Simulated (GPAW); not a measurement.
Crystal: HfC.

```xyz
4
Lattice="3.3429 0.0000 0.0000 -1.6714 2.8950 0.0000 0.0000 0.0000 5.2027" Properties=species:S:1:pos:R:3 pbc="T T T"
Hf    0.0000    1.9300    1.3007
Hf    1.6714    0.9650    3.9020
C     0.0000    0.0000    2.6014
C     0.0000    0.0000    0.0000
```

The cell comes from a database or a generator and needn't be the stable form of this composition.

| Quantity | Value |
| --- | --- |
| Program | GPAW 26.7.0 |
| Task | relaxation of cell and atoms |
| Functional | PBEsol |
| Dispersion | D3 |
| Potentials or basis | PAW data sets generated in the run's folder for this functional |
| Cutoff | 800 eV |
| Basis | pw |
| k mesh | 6 × 6 × 4 |
| Occupations | fermi-dirac, width 0.05 eV |
| Spin | no spin polarisation |

At the start: pressure -9.7 GPa; volume 12.59 Å³/atom.

Task: How do energy, volume and symmetry change on relaxing?

Result: Over 8 steps the energy falls by 16.9 meV/atom and the volume is 12.10 Å³/atom (-3.9 %); space group P6_3/mmc (No. 194, to 0.05 Å).

Step by step:
| step | energy change (eV) | largest force (eV/Å) | pressure (GPa) | volume (Å³) |
| --- | --- | --- | --- | --- |
| 1 | 0.0000 | 0.0000 | -9.67 | 50.35 |
| 2 | -0.0230 | 0.0000 | -7.84 | 49.94 |
| 3 | -0.0647 | 0.0000 | 0.64 | 48.25 |
| 4 | -0.0653 | 0.0000 | 0.26 | 48.32 |
| 5 | -0.0666 | 0.0000 | -0.35 | 48.44 |
| 6 | -0.0675 | 0.0001 | -0.53 | 48.48 |
| 7 | -0.0678 | 0.0000 | -0.25 | 48.43 |
| 8 | -0.0678 | 0.0000 | -0.04 | 48.39 |

Final structure:
```yaml
crystal:
  lattice:
    - [3.28050, 0.00000, 0.00000]
    - [-1.64025, 2.84100, 0.00000]
    - [0.00000, 0.00000, 5.19204]
  atoms:
    - { symbol: Hf, position: [0.33333, 0.66667, 0.25000] }
    - { symbol: Hf, position: [0.66667, 0.33333, 0.75000] }
    - { symbol: C, position: [0.00000, 0.00000, 0.50000] }
    - { symbol: C, position: [0.00000, 0.00000, 0.00000] }
```

Caveat: the k mesh is coarse (spacing up to 0.36 Å⁻¹), so the values aren't converged; the real-space grid changes only in steps as the cell moves; pairwise dispersion overbinds metals, which lowers pressure and volume.

The PBEsol+D3 cell relaxation behind this (4 atoms in its input) needed 4.8 min on one thread of Arm Neoverse V1. The host was shared with other jobs.
